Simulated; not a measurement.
## Trial structures of Ti2AlC: starts and ends

Level of theory: DFT PBE, scalar-relativistic, plane waves, PAW. All cells share a 420 eV cutoff and Γ-centred k meshes spaced at most about 0.3 Å⁻¹ (about 0.25 or finer for metals, 2π included). Collinear spin in cells that started with moments and kept them past the coarse steps, no spin elsewhere.

Each guess was relaxed in cell and atoms at zero pressure, within the symmetry of its start. These are static total energies at zero pressure. Coordination counts Al or Ti atoms around C (for each partner element, those within 1.25 times its shortest distance or 1.15 times the sum of covalent radii, where it is the nearest in units of that sum or under 1.3).

| guess | made from | start group | V start (Å³/atom) | end group | V end (Å³/atom) | coordination at the end | gap on mesh (eV) | largest moment (μB) | E over the lowest end (meV/atom) |
| --- | --- | --- | --- | --- | --- | --- | --- | --- | --- |
| 1 | random cell | C2/m | 16.0 | ? | ? | ? | ? | ? | ? |
| 2 | random cell | Cmmm | 13.6 | P4/mmm | 13.2 | C 8 | 0 | 0.4 | 588 |
| 3 | random cell | P4mm | 16.6 | P4mm | 15.6 | C 5 | 0 | - | 562 |
| 4 | a Materials Project cell | P6_3/mmc | 13.8 | P6_3/mmc (MAX phase (211)) | 14.0 | C 6 | 0 | - | 0 |
| 5 | random cell | Amm2 | 17.0 | Amm2 | 15.2 | C 3 | 0 | - | 1274 |

Guess 1 as it starts:

```
Ti Al C
1.0
     2.76524   -2.69225    0.00000
     2.76524    2.69225    0.00000
    -1.19122    0.00000    4.30299
Ti Al C
2 1 1
Direct
  0.50000 0.50000 0.00000
  0.50000 0.50000 0.50000
  0.00000 0.00000 0.50000
  0.00000 0.00000 0.00000
```

Q: Predict the end of this guess and its energy over the lowest end.

A: It ends in space group P4/mmm (No. 123), with a = 3.409 Å, c = 4.833 Å, 14.0 Å³/atom and no gap; its coordination is C 6, without spin. It lies 1.04 eV/atom over the lowest end, above guess 2 and below guess 5. Counting Al or Ti atoms around C, this end and the lowest (guess 4) both have C 6.

```
Ti Al C
1.0
     3.40926    0.00000    0.00000
     0.00000    3.40926    0.00000
     0.00000    0.00000    4.83270
Ti Al C
2 1 1
Cartesian
  1.7046 1.7046 0.0000
  0.0000 0.0000 2.4164
  1.7046 1.7046 2.4164
  0.0000 0.0000 0.0000
```

The zero of energy is the elements' standard structures at the same level; no fitted shifts are applied.

Q: Is the lowest end bound against the elements?

A: Yes: its formation energy is −0.71 eV/atom. A negative formation energy is needed for stability but isn't enough: competing phases decide.

The reference form of C is held partly by dispersion forces, which this level lacks. The magnetic state reached may not be the lowest. Cells relaxed within their symmetry can be saddle points. Some candidate types were left out of the draw beforehand, so a known form may be missing.

The layered MAX phase is the lowest of the five ends, as expected for Ti2AlC, but sixfold carbon alone doesn't explain its stability. The end of guess 1 has the same carbon coordination and nearly the same volume per atom, yet lies 1.04 eV/atom higher. Its structure is essentially rock salt, with Ti on one sublattice and alternating C and Al layers on the other. Carbon and the much larger aluminium thus occupy nearly identical Ti octahedra, with Ti–C and Ti–Al contacts both near 2.4164 Å. That is long for a Ti–C bond and very short for Ti–Al, so the penalty probably combines weakened Ti d–C p bonding with compression around Al. The MAX phase avoids this compromise by giving carbon compact Ti octahedra and aluminium roomier sites in separate layers. Across the set, energy follows neither coordination number nor volume: the fivefold and eightfold ends both lie below the sixfold rock-salt-like one. The total energies don't separate the cost of stretching Ti–C from that of compressing Ti–Al.

Cost: 5 of the runs behind this (PBE cell relaxation; inputs of 4 to 8 atoms) took 2.9 to 10 min of wall time each (median 7.9 min), on one thread of Intel Xeon at 2.5 GHz (Skylake/Cascade Lake). Launch command: `dft run input.yaml --threads 1 --pin off --max-ram 2560MiB --backend cpu --events-out ev --progress --plain --runs-dir out`. The hosts were shared, and the program was a development build.
